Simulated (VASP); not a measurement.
Runs of VASP 6.6.1 on ZrO2. It takes space group P4_2/nmc (No. 137, tetragonal). The conventional cell has a = 3.600 Å, b = 3.600 Å, c = 5.225 Å, α = 90.00°, β = 90.00°, γ = 90.00°. Around Zr (site symmetry -4m2) lie 4 O at 2.08 Å. Around O (site symmetry 2mm) lie 2 Zr at 2.08 Å. The cell is a database's computed one.

| task | cell | k mesh | cutoff (eV) | gap on the mesh (eV) | pressure (GPa) | largest force (eV/Å) |
| --- | --- | --- | --- | --- | --- | --- |
| single point | the same crystal in its conventional cell | 6 × 6 × 4 | 520 | 4.05 | 0.3 | 0.02 |
| relaxation of cell and atoms | relaxed | 6 × 6 × 6 | 600 | 4.04 | 0.0 | - |
| single point | P2_1/m, 11.54 Å³/atom | 6 × 6 × 4 | 520 | (a) | 2.8 | 0.02 |
| single point | P4_2/nmc, 11.54 Å³/atom | 6 × 6 × 6 | 520 | 4.05 | 0.3 | 0.02 |

Alike in all rows: level PBE; potentials or basis VASP PAW PBE potentials, release 64 (Zr_sv, O); no spin polarisation; smearing gaussian 0.02 eV.

Problem. Fill in the values left out.

Solution. (a) 4.13.

A k mesh can miss the band edges, and the runs leave out spin-orbit coupling on Zr.

Wall time of the runs with 6 atoms in the input: PBE single point (3 runs), 28 to 96 s each; PBE cell relaxation, 4.3 min. They ran on one MPI rank of Intel Xeon 6975P-C (Granite Rapids). Launch command: `mpirun -np 1 vasp_std > vasp.out`. This isn't a like-for-like benchmark. The hosts were shared with other jobs, which can slow a run.
